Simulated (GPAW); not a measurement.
The system is BaTiO3.

```xyz
5
Lattice="3.9998 0.0000 0.0000 0.0000 3.9998 0.0000 0.0000 0.0000 4.0180" Properties=species:S:1:pos:R:3 pbc="T T T"
Ba    0.0000    0.0000    0.0000
Ti    1.9999    1.9999    1.9688
O     0.0000    1.9999    2.0773
O     1.9999    0.0000    2.0773
O     1.9999    1.9999    0.0763
```

```yaml
Program: GPAW 26.7.0
Task: relaxation of cell and atoms
Functional: PBE
Dispersion: D3
Potentials_or_basis: GPAW PAW data sets (gpaw-data 1.2.1)
Cutoff: 800 eV
Basis: pw
k_mesh: 4 × 4 × 4
Occupations: fermi-dirac, width 0.05 eV
Spin: no spin polarisation
```

At the start: pressure 1.4 GPa; volume 12.86 Å³/atom.

Task: How do energy, volume and symmetry change on relaxing?

Result: Over 12 steps the energy falls by 5.1 meV/atom and the volume is 13.15 Å³/atom (+2.3 %); space group P4mm (No. 99, to 0.05 Å).

Step by step:
```csv
step,energy change (eV),largest force (eV/Å),pressure (GPa),volume (Å³)
1,0.0000,0.2811,1.41,64.28
2,-0.0024,0.2405,1.34,64.34
3,-0.0115,0.1611,0.90,64.91
4,-0.0125,0.0774,0.77,64.90
5,-0.0151,0.0559,0.27,65.07
6,-0.0180,0.1228,-0.51,65.43
7,-0.0197,0.1190,-0.93,65.70
8,-0.0211,0.0665,-1.09,65.91
9,-0.0226,0.0572,-0.99,66.01
10,-0.0244,0.0903,-0.58,66.00
11,-0.0254,0.0511,-0.14,65.85
12,-0.0253,0.0252,-0.02,65.77
```

Final structure:
```
Ba Ti O
1.0
     3.98818    0.00000    0.00000
     0.00000    3.98818    0.00000
     0.00000    0.00000    4.13479
Ba Ti O
1 1 3
Direct
  0.00000 0.00000 0.99344
  0.50000 0.50000 0.47658
  0.00000 0.50000 0.51943
  0.50000 0.00000 0.51943
  0.50000 0.50000 0.03426
```

Caveat: the k mesh is coarse; the real-space grid changes only in steps as the cell moves.

Time and hardware: the PBE+D3 cell relaxation behind this (5 atoms in its input) took 4.6 min of wall time on one thread of Intel Xeon 6975P-C (Granite Rapids). The host was shared, so the time is rough.
